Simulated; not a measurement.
Density of states of CdIn (P-6m2, a = 3.129 Å, b = 3.129 Å, c = 5.799 Å, α = 90.00°, β = 90.00°, γ = 120.00°), in states per eV and primitive cell, averaged over bins of 0.4 eV. Method: DFT r2SCAN, scalar-relativistic, plane waves, PAW.

Cutoff 500 eV; k points 15×15×8 on the computed 2-atom cell (Γ-centred); Gaussian smearing, width 0.10 eV; no spin polarisation.

The cell is relaxed at this level. The states (both spins) are summed by tetrahedra on a 23×23×12 mesh at the self-consistent density. Energies are bin centres; the table starts no lower than −8 eV and ends at 6 eV, or lower where the solved bands end.

It is a metal at this level.

```csv
E − E_F (eV),total,In 5p,Cd 5s,In 5s,Cd 4d
-7.85,0.30,0.11,0.04,0.12,0.03
-7.45,0.30,0.12,0.04,0.12,0.02
-7.05,0.36,0.16,0.06,0.12,0.02
-6.65,0.41,0.18,0.08,0.12,0.02
-6.25,0.45,0.20,0.10,0.12,0.02
-5.85,0.48,0.21,0.11,0.13,0.02
-5.45,0.51,0.23,0.12,0.13,0.02
-5.05,0.54,0.23,0.14,0.14,0.01
-4.65,0.58,0.24,0.16,0.15,0.01
-4.25,0.62,0.24,0.18,0.17,0.02
-3.85,0.66,0.23,0.18,0.20,0.01
-3.45,0.61,0.22,0.18,0.18,0.01
-3.05,0.58,0.23,0.17,0.13,0.01
-2.65,0.67,0.30,0.17,0.14,0.01
-2.25,0.73,0.35,0.17,0.13,0.01
-1.85,0.66,0.33,0.15,0.10,0.01
-1.45,0.73,0.37,0.15,0.11,0.01
-1.05,0.70,0.34,0.14,0.14,0.01
-0.65,0.69,0.31,0.14,0.14,0.01
-0.25,0.83,0.38,0.18,0.15,0.01
0.15,0.82,0.35,0.19,0.13,0.01
0.55,0.82,0.34,0.18,0.12,0.01
0.95,0.86,0.38,0.18,0.11,0.01
1.35,0.93,0.42,0.18,0.10,0.01
1.75,1.00,0.44,0.17,0.10,0.01
2.15,0.88,0.38,0.14,0.09,0.00
2.55,0.91,0.40,0.13,0.09,0.00
2.95,0.87,0.37,0.12,0.08,0.00
```

The columns after the total are the Löwdin projections on the occupied valence shells of the potentials. The rest of the total lies in shells that are empty in the free atom, which aren't projected, and between the atoms.

Whether CdIn exists in this form wasn't checked.

Run times: 3 timed runs behind this took 21 to 77 s of wall time each, on one thread (processor not recorded). Of these: r2SCAN single point, 37 s. The program was a development build.
